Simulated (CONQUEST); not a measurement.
**Hf2H2Pd under changes of volume**

One of the cells (12.669 Å³/atom); the others are scaled copies at fixed shape and fractional positions:

```
CELL_PARAMETERS angstrom
3.24090 0.00000 0.00000
0.00000 3.24090 0.00000
0.00000 0.00000 12.06183
ATOMIC_POSITIONS crystal
Hf 0.00000 0.00000 0.35863
Hf 0.50000 0.50000 0.85864
Hf 0.00000 0.00000 0.64136
Hf 0.50000 0.50000 0.14136
Pd 0.00000 0.00000 0.00000
Pd 0.50000 0.50000 0.50000
H 0.00000 0.50000 0.75000
H 0.50000 0.00000 0.25000
H 0.00000 0.50000 0.25000
H 0.50000 0.00000 0.75000
```

The cell comes from a database or a generator and needn't be the stable form of this composition.

| Property | Result |
| --- | --- |
| Program | CONQUEST 1.3 |
| Functional | PBE |
| Potentials or basis | PseudoDojo NC PBE, DZP, grid of 32 × 32 × 120 points |
| k mesh | 8 × 8 × 3 |
| Occupations | fermi-dirac, width 0.05 eV |
| Spin | no spin polarisation |

```tsv
volume (Å³/atom)	energy over the lowest point (meV/atom)	pressure (GPa)	largest force (eV/Å)
11.909	?	?	?
12.162	15.56	8.8	0.175
12.416	5.08	4.7	0.139
12.669	0.15	1.6	0.106
12.922	0.00	-1.3	0.028
13.176	4.10	-3.8	0.028
13.429	12.38	-6.6	0.041
```

What does the run at 11.909 Å³/atom give?

Energy over the lowest point 32.45 meV/atom; pressure 12.6 GPa; largest force 0.262 eV/Å.

Worked out: A Birch-Murnaghan fit of order 3 (a polynomial in V^(-2/3)) to the other rows has its minimum at 12.80 Å³/atom with B0 = V·E''(V) = 147 GPa and B' = 4.0 at fixed shape and positions, which overstates the stiffness. It gives 31.84 meV/atom at 11.909 Å³/atom, against the run's 32.45, and -dE/dV = 12.3 GPa, against 12.6.

Energies are extrapolated to zero smearing.

Caveats: the basis of atomic orbitals isn't converged, which shifts pressures, moduli and gaps.

Cost: 7 timed runs behind this (PBE equation of state) took 4.4 to 5.8 min of wall time each (median 5.2 min), on one thread of AMD EPYC 7B13 (Zen 3). Launch command: `OMP_NUM_THREADS=1 Conquest`. The hosts were shared, so the times are rough.
